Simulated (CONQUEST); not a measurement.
## Ge: equation of state with PBE

Crystal: Ge.

```xyz
4
Lattice="4.0007 0.0000 0.0000 0.0000 4.0007 0.0000 0.0000 0.0000 5.6578" Properties=species:S:1:pos:R:3 pbc="T T T"
Ge    0.0000    2.0003    1.4145
Ge    2.0003    0.0000    4.2434
Ge    0.0000    0.0000    2.8289
Ge    2.0003    2.0003    0.0000
```

| Item | Value |
| --- | --- |
| Program | CONQUEST 1.3 |
| Task | equation of state |
| Functional | PBE |
| Potentials or basis | PseudoDojo NC PBE, DZ, grid of 40 × 40 × 60 points |
| k mesh | 7 × 7 × 5 |
| Occupations | fermi-dirac, width 0.05 eV |
| Spin | no spin polarisation |

| Item | Value |
| --- | --- |
| Equilibrium volume | 23.99 Å³/atom (rough: see the caveat) |
| Bulk modulus | 67 GPa (rough) |

Energy against volume, from the lowest point:
```
volume (Å³/atom)  energy (meV/atom)
          21.281              76.00
          21.733              50.69
          22.186              31.68
          22.639              17.36
          23.092               7.29
          23.545               1.29
          23.997               0.00
```

All runs of the series together: 4.3 min on 1 thread of Intel(R) Xeon(R) Platinum 8259CL CPU @ 2.50GHz (Skylake/Cascade Lake), with other jobs on the host.

Caveat: the atomic basis is small; the minimum lies near or beyond the end of the volumes run; the basis of atomic orbitals isn't converged, which shifts pressures, moduli and gaps.
